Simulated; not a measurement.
The system is CaS (Oldhamite).

```
CELL_PARAMETERS angstrom
0.00000 2.84300 2.84300
2.84300 0.00000 2.84300
2.84300 2.84300 0.00000
ATOMIC_POSITIONS crystal
Ca 0.00000 0.00000 0.00000
S 0.50000 0.50000 0.50000
```

Base run:

| Item | Value |
| --- | --- |
| Program | unnamed code |
| Functional | PBE |
| Potentials or basis | all-electron PAW datasets made for the crystal |
| Cutoff | 240 eV (chosen from the basis error) |
| k mesh | 6 × 6 × 6 |
| Occupations | fermi-dirac, width 0.05 eV |
| Spin | no spin polarisation |

Its results: band gap on the k mesh 2.35 eV, indirect (least direct gap 3.16 eV); pressure 0.8 GPa.

**Question.** The run is repeated on the same cell with these changes: functional from PBE to PBE0; cutoff from 240 eV (chosen from the basis error) to 270 eV (chosen from the basis error). What comes out?

**Answer.** Band gap on the k mesh 4.10 eV, indirect (least direct gap 5.03 eV); pressure 0.3 GPa.

PBE0 gives the wider gap, since exact exchange removes part of the self-interaction.

A k mesh can miss the band edges.

Wall time of the runs with 2 atoms in the input: PBE single point, 2.3 s; PBE0 single point, 67 s. They ran on one thread of Arm Neoverse V2. The times give a sense of scale, and aren't a controlled comparison. The hosts were shared, so the times are rough. The program was a development build.
